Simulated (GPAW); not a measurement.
# ErSi (Cmcm) in GPAW: band structure with r2SCAN

Aim: the band structure of ErSi with r2SCAN.

Everything below comes from runs of GPAW 26.7.0. Logs are shortened: lines on timing, memory, paths and dates and some standing lists are left out, and cuts for length are marked. The log counts tension as positive stress, the text compression.

### 1 The crystal as given

Symmetry: Cmcm, No. 63, orthorhombic system. Conventional cell: a = 4.195 Å, b = 10.353 Å, c = 3.779 Å, α = 90.00°, β = 90.00°, γ = 90.00°. Er (site symmetry m2m) has 7 Si at 2.81 to 3.17 Å as nearest neighbours. Si (site symmetry m2m) has 2 Si at 2.61 Å and 5 Er at 2.81 to 2.88 Å as nearest neighbours.

### 2 Band structure, r2SCAN, collinear spin, ferromagnetic start

File run.py:

```python
from ase import Atoms
from ase.dft.bandgap import bandgap
from ase.io import write
from ase.units import GPa
from ase.parallel import parprint
from gpaw import GPAW, PW

atoms = Atoms(['Er', 'Er', 'Si', 'Si'],
              cell=[[2.0975, -5.1765, 0.0],
                    [2.0975, 5.1765, 0.0],
                    [0.0, 0.0, 3.779]],
              scaled_positions=[[0.142, 0.858, 0.25],
                                [0.858, 0.142, 0.75],
                                [0.413, 0.587, 0.25],
                                [0.587, 0.413, 0.75]],
              pbc=True)
atoms.set_initial_magnetic_moments([3.0, 3.0, 0.0, 0.0])

calc = GPAW(mode=PW(800),
            xc='MGGA_X_R2SCAN+MGGA_C_R2SCAN',
            kpts={'size': (5, 5, 5), 'gamma': True},
            occupations={'name': 'fermi-dirac', 'width': 0.05},
            nbands=49,
            convergence={'density': 1e-05, 'energy': 1e-05},
            maxiter=150,
            txt='gpaw.txt')
atoms.calc = calc
energy = atoms.get_potential_energy()
forces = atoms.get_forces()
stress = atoms.get_stress()
calc.write('gs.gpw')
write('result.traj', atoms)
parprint(f'Energy: {energy:.6f} eV')
parprint('Forces (eV/A):')
parprint(forces.round(4))
parprint('Stress (GPa):', (stress / GPa).round(3))
parprint('Moments:', calc.get_magnetic_moments().round(3))
parprint('Fermi level:', round(calc.get_fermi_level(), 4), 'eV')
parprint(f'Gap: {bandgap(calc)[0]:.4f} eV, direct: {bandgap(calc, direct=True)[0]:.4f} eV')

path = atoms.cell.bandpath('GXSRAZGYX1A1TY,ZT', npoints=100, eps=1e-4)
bs_calc = calc.fixed_density(kpts=path, symmetry='off', nbands=70,
                             convergence={'bands': 'CBM+6.0', 'eigenstates': 1e-6}, txt='bands.txt')
bs = bs_calc.band_structure()
bs.write('bs.json')
parprint(f'Gap on the path: {bandgap(bs_calc)[0]:.4f} eV')
```

Potentials or basis: GPAW PAW data sets (gpaw-data 1.2.1), pw.

On the command line:

```console
OMP_NUM_THREADS=1 mpirun -n 4 gpaw python run.py
```

gpaw.txt:

```text
__  _  _
 | _ |_)|_||  |
 |__||  | ||/\| - 26.7.0

Input parameters:
  mode=PW(ecut=800.0),
  convergence={'density': 1e-05, 'energy': 1e-05},
  kpts=MonkhorstPack(size=(5, 5, 5), gamma=True),
  maxiter=150,
  nbands=49,
  occupations=Occupations(name='fermi-dirac', width=0.05),
  xc=XC(name='MGGA_X_R2SCAN+MGGA_C_R2SCAN')

Diagonalizing LCAO Hamiltonian
Converting LCAO to pw mode

         Si Er

       Er Si

Atoms  # Å, Bohr magnetons
|   | symbol |        x |         y |        z |    initial magnetic moments |
|---|--------|----------|-----------|----------|-----------------------------|
| 0 |     Er | 2.097500 |  3.706374 | 0.944750 | ( 0.0000,  0.0000,  3.0000) |
| 1 |     Er | 2.097500 | -3.706374 | 2.834250 | ( 0.0000,  0.0000,  3.0000) |
| 2 |     Si | 2.097500 |  0.900711 | 0.944750 | ( 0.0000,  0.0000,  0.0000) |
| 3 |     Si | 2.097500 | -0.900711 | 2.834250 | ( 0.0000,  0.0000,  0.0000) |

Unit cell  # Å
| periodic |        x |         y |        z |  lengths |     angles |
|----------|----------|-----------|----------|----------|------------|
|      yes | 2.097500 | -5.176500 | 0.000000 | 5.585307 |  90.000000 |
|      yes | 2.097500 |  5.176500 | 0.000000 | 5.585307 |  90.000000 |
|      yes | 0.000000 |  0.000000 | 3.779000 | 3.779000 | 135.884756 |

Number of symmetries: 4
Symmetry operations  # r_c * U_cc + t_c -> r_c
|   | kind |            matrix            |
|---|------|------------------------------|
| 0 |  E   |  1, 0, 0,  0, 1, 0,  0, 0, 1 |
| 1 |  C2  |  0, 1, 0,  1, 0, 0,  0, 0,-1 |
| 2 |  σ   |  0,-1, 0, -1, 0, 0,  0, 0, 1 |
| 3 |  i   | -1, 0, 0,  0,-1, 0,  0, 0,-1 |

BZ-sampling:
  Number of BZ points: 125
  Number of IBZ points: 39

  Monkhorst-Pack size: [5, 5, 5]
  Monkhorst-Pack shift: [0, 0, 0]

K-points  # in reciprocal-cell coordinates
|     |                                coordinates |     weight |
|-----|--------------------------------------------|------------|
|   0 | (  0.00000000,   0.00000000,   0.00000000) | 0.00800000 |
|   1 | (  0.00000000,   0.00000000,   0.20000000) | 0.01600000 |
|   2 | (  0.00000000,   0.00000000,   0.40000000) | 0.01600000 |
|   3 | (  0.20000000,  -0.20000000,  -0.40000000) | 0.01600000 |
|   4 | (  0.20000000,  -0.20000000,  -0.20000000) | 0.01600000 |
|   5 | (  0.20000000,  -0.20000000,   0.00000000) | 0.01600000 |
|   6 | (  0.20000000,  -0.20000000,   0.20000000) | 0.01600000 |
|   7 | (  0.20000000,  -0.20000000,   0.40000000) | 0.01600000 |
|   8 | (  0.20000000,   0.00000000,  -0.40000000) | 0.03200000 |
|   9 | (  0.20000000,   0.00000000,  -0.20000000) | 0.03200000 |
| ... |                                            |            |
|  38 | (  0.40000000,   0.40000000,   0.40000000) | 0.03200000 |

[... 106 lines left out ...]
- Maximum [total energy] change in last 3 cyles: 1e-05 eV / valence electron
- Maximum integral of absolute [eigenst]ate change: 4e-08 eV^2 / valence electron
maximum number of iterations: 150

SCF iterations
|iter     | |      energy | eigst |  dens |  magmom |
|---------|-|-------------|-------|-------|---------|
|iter:   1| |  -73.739205 | +0.04 |       |  +5.6610|
|iter:   2| |  -47.651897 | -1.10 | -0.51 |  +5.3985|
|iter:   3| |  -47.183707 | -1.28 | -0.93 |  +5.2547|
|iter:   4| |  -46.914838 | -2.01 | -1.01 |  +5.3245|
|iter:   5| |  -46.886473 | -2.82 | -1.30 |  +5.3052|
|iter:   6| |  -47.000389 | -2.81 | -1.57 |  +5.2733|
|iter:   7| |  -47.011915 | -3.94 | -1.99 |  +5.2451|
|iter:   8| |  -47.010668 | -4.21 | -1.92 |  +5.2253|
|iter:   9| |  -47.029854 | -4.38 | -2.17 |  +5.2038|
|iter:  10| |  -47.070998 | -4.17 | -2.45 |  +5.1750|
|iter:  11| |  -47.100728 | -4.54 | -2.39 |  +5.1617|
[... 18 lines left out ...]
|iter:  30| |  -47.426925 | -4.39 | -3.03 |  +5.1236|
|iter:  31| |  -47.426492 | -5.08 | -2.70 |  +5.1306|
|iter:  32| |  -47.425264 | -5.05 | -2.88 |  +5.1472|
|iter:  33| |  -47.426571 | -5.28 | -3.32 |  +5.1437|
|iter:  34| |  -47.426413 | -5.52 | -3.25 |  +5.1577|
|iter:  35| |  -47.426503c| -6.09 | -3.63 |  +5.1629|
|iter:  36| |  -47.426462c| -5.96 | -3.65 |  +5.1621|
|iter:  37| |  -47.426418c| -6.35 | -3.83 |  +5.1676|
|iter:  38| |  -47.426387c| -6.35 | -3.71 |  +5.1754|
|iter:  39| |  -47.426318c| -6.08 | -4.06 |  +5.1856|
|iter:  40| |  -47.426267c| -6.42 | -4.24 |  +5.1918|
|iter:  41| |  -47.426303c| -7.47c| -4.33 |  +5.1914|
|iter:  42| |  -47.426347c| -6.89 | -4.55 |  +5.1880|
|iter:  43| |  -47.426348c| -7.95c| -4.83 |  +5.1885|
|iter:  44| |  -47.426339c| -7.83c| -4.87 |  +5.1901|
|iter:  45| |  -47.426340c| -7.92c| -5.21c|  +5.1903|

Converged in 45 steps
Energy contributions relative to reference atoms: (reference = -727966.347914)

Energy contributions:
  Kinetic:         -94.043728
  Coulomb:          90.867624
  Zero:              1.058956
  External:          0.000000
  Xc:              -45.253237
  Entropy:          -0.111909
  Spinorbit:         0.000000
  ----------------------------
  Free energy:     -47.482295
  Extrapolated:    -47.426340

dipole moment: (-0.000004, -0.000000, -0.000004)  # |e|*Ang

Total magnetic moment: (0.000000, 0.000000, 5.190304)

Local magnetic moments
|        x |        y |         z |
|----------|----------|-----------|
| 0.000000 | 0.000000 |  2.589153 |  # Er   0
| 0.000000 | 0.000000 |  2.589153 |  # Er   1
| 0.000000 | 0.000000 | -0.011465 |  # Si   2
| 0.000000 | 0.000000 | -0.011465 |  # Si   3

Fermi level: 9.059
Eigenvalues  # (at kpt = [0.000, 0.000, 0.000])
| band index |      eig [eV] | occ [0-1] |      eig [eV] | occ [0-1] |
|------------|---------------|-----------|---------------|-----------|
|          0 |       -41.802 |     1.000 |       -40.395 |     1.000 |
|        ... |               |           |               |           |
|         18 |         6.574 |     1.000 |         8.800 |     0.994 |
|         19 |         6.593 |     1.000 |         8.885 |     0.970 |
|         20 |         6.606 |     1.000 |         8.902 |     0.959 |
|         21 |         6.608 |     1.000 |         8.928 |     0.932 |
|         22 |         6.694 |     1.000 |         8.952 |     0.896 |
|         23 |         6.699 |     1.000 |         9.091 |     0.347 |
|         24 |         6.749 |     1.000 |         9.214 |     0.044 |
|         25 |         7.370 |     1.000 |         9.285 |     0.011 |
|         26 |         8.332 |     1.000 |         9.363 |     0.002 |
|         27 |         8.355 |     1.000 |         9.364 |     0.002 |
|         28 |        10.048 |     0.000 |        10.149 |     0.000 |
|         29 |        10.085 |     0.000 |        10.527 |     0.000 |
|         30 |        11.629 |     0.000 |        11.893 |     0.000 |
|         31 |        12.501 |     0.000 |        12.722 |     0.000 |
|         32 |        12.535 |     0.000 |        12.987 |     0.000 |
|        ... |               |           |               |           |
|         48 |        24.454 |     0.000 |        24.663 |     0.000 |

No gap
No difference between direct/indirect transitions

Forces  # eV/Ang
|       x |        y |        z |
|---------|----------|----------|
| 0.00000 |  0.51844 | -0.00011 |  # Er   0
| 0.00000 | -0.51844 |  0.00011 |  # Er   1
| 0.00000 | -1.66768 | -0.00000 |  # Si   2
| 0.00000 |  1.66768 |  0.00000 |  # Si   3

Stress tensor  # eV/Ang^3
|         x |         y |         z |
|-----------|-----------|-----------|
| -0.048224 | -0.000000 |  0.000000 |
| -0.000000 | -0.027272 | -0.000000 |
|  0.000000 | -0.000000 | -0.031773 |

# Writing to gs.gpw (mode='')
```

bands.txt:

```text
Diagonalizing LCAO Hamiltonian
Converting LCAO to pw mode
convergence criteria:
- Maximum integral of absolute [eigenst]ate change: 1e-06 eV^2 / valence electron
maximum number of iterations: 150

SCF iterations
|iter     | |      energy | eigst |  dens |  magmom |
|---------|-|-------------|-------|-------|---------|
|iter:   1| |             | +1.21 |       |  +5.1903|
[... 107 lines left out ...]
         [-0.125     ,  0.125     ,  0.5       ],
         [-0.1875    ,  0.1875    ,  0.5       ],
         [-0.25      ,  0.25      ,  0.5       ],
         [-0.3125    ,  0.3125    ,  0.5       ],
         [-0.375     ,  0.375     ,  0.5       ],
         [-0.4375    ,  0.4375    ,  0.5       ],
         [-0.5       ,  0.5       ,  0.5       ]])),
  maxiter=150,
  nbands=70,
  occupations=Occupations(name='fermi-dirac', width=0.05),
  symmetry=Symmetry(point_group=False, time_reversal=False),
  xc=XC(name='MGGA_X_R2SCAN+MGGA_C_R2SCAN')
```

It took 21 min on 4 MPI ranks of Arm Neoverse V2, shared host; peak memory 1.5 GiB.

Results:

```yaml
Free_energy: -47.4823 eV
Pressure: 5.7 GPa
Largest_force: 1.668 eV/Å
Band_gap_along_the_path: none (metal or under the smearing width)
Net_moment: 5.19 μB per cell
Site_moments: Er +2.59; Si -0.01 μB
```

Forces in eV/Å, atoms in the order of the input:
```
Er   0.000  0.518  0.000
Er   0.000 -0.518  0.000
Si   0.000 -1.668  0.000
Si   0.000  1.668  0.000
```

Levels at the corners of the path, in eV from the Fermi level:
Spin up:
| point | band 25 | band 26 | band 27 | band 28 | band 29 | band 30 | band 31 | band 32 |
| --- | --- | --- | --- | --- | --- | --- | --- | --- |
| Γ | -2.31 | -1.69 | -0.73 | -0.70 | 0.99 | 1.03 | 2.57 | 3.44 |
| X | -2.34 | -2.04 | -1.81 | -1.77 | 0.83 | 1.35 | 2.17 | 2.67 |
| S | -2.36 | -2.35 | -1.77 | -1.63 | 0.63 | 1.60 | 2.51 | 3.35 |
| R | -2.36 | -2.36 | -1.88 | -1.88 | -0.29 | -0.29 | 4.01 | 4.01 |
| A | -2.33 | -2.33 | -1.80 | -1.80 | 0.10 | 0.10 | 2.89 | 2.89 |
| Z | -2.30 | -2.30 | -1.92 | -1.92 | -0.92 | -0.92 | 4.19 | 4.19 |
| Γ | -2.31 | -1.69 | -0.73 | -0.70 | 0.99 | 1.03 | 2.57 | 3.44 |
| Y | -1.87 | -1.35 | -1.01 | -0.65 | 0.11 | 1.84 | 2.33 | 2.55 |
| X1 | -2.34 | -2.04 | -1.81 | -1.77 | 0.83 | 1.35 | 2.17 | 2.67 |
| A1 | -2.33 | -2.33 | -1.80 | -1.80 | 0.10 | 0.10 | 2.89 | 2.89 |
| T | -2.35 | -2.35 | -1.36 | -1.36 | 0.35 | 0.35 | 2.60 | 2.60 |
| Y | -1.87 | -1.35 | -1.01 | -0.65 | 0.11 | 1.84 | 2.33 | 2.55 |
| Z | -2.30 | -2.30 | -1.92 | -1.92 | -0.92 | -0.92 | 4.19 | 4.19 |
| T | -2.35 | -2.35 | -1.36 | -1.36 | 0.35 | 0.35 | 2.60 | 2.60 |
Spin down:
| point | band 22 | band 23 | band 24 | band 25 | band 26 | band 27 |
| --- | --- | --- | --- | --- | --- | --- |
| Γ | -0.13 | -0.11 | 0.03 | 0.15 | 0.23 | 0.30 |
| X | -0.12 | -0.01 | 0.02 | 0.25 | 0.26 | 0.32 |
| S | -0.11 | -0.03 | 0.01 | 0.19 | 0.30 | 0.34 |
| R | -0.17 | -0.09 | -0.09 | -0.01 | -0.01 | 0.19 |
| A | -0.13 | -0.06 | -0.06 | 0.15 | 0.15 | 0.19 |
| Z | -0.20 | -0.15 | -0.15 | 0.07 | 0.07 | 0.19 |
| Γ | -0.13 | -0.11 | 0.03 | 0.15 | 0.23 | 0.30 |
| Y | -0.17 | 0.00 | 0.05 | 0.20 | 0.22 | 0.25 |
| X1 | -0.12 | -0.01 | 0.02 | 0.25 | 0.26 | 0.32 |
| A1 | -0.13 | -0.06 | -0.06 | 0.15 | 0.15 | 0.19 |
| T | -0.18 | -0.14 | -0.14 | 0.23 | 0.23 | 0.33 |
| Y | -0.17 | 0.00 | 0.05 | 0.20 | 0.22 | 0.25 |
| Z | -0.20 | -0.15 | -0.15 | 0.07 | 0.07 | 0.19 |
| T | -0.18 | -0.14 | -0.14 | 0.23 | 0.23 | 0.33 |

Caveat: one-centre terms of the f shell are cut off; the magnetic or orbital state may not be the lowest; the PAW data sets were made with another functional, which shifts forces and pressure a little; spin-orbit coupling is left out, which moves the levels of the heavy elements; without U or exact exchange the f levels are misplaced, which can close gaps and shift moments and volumes.
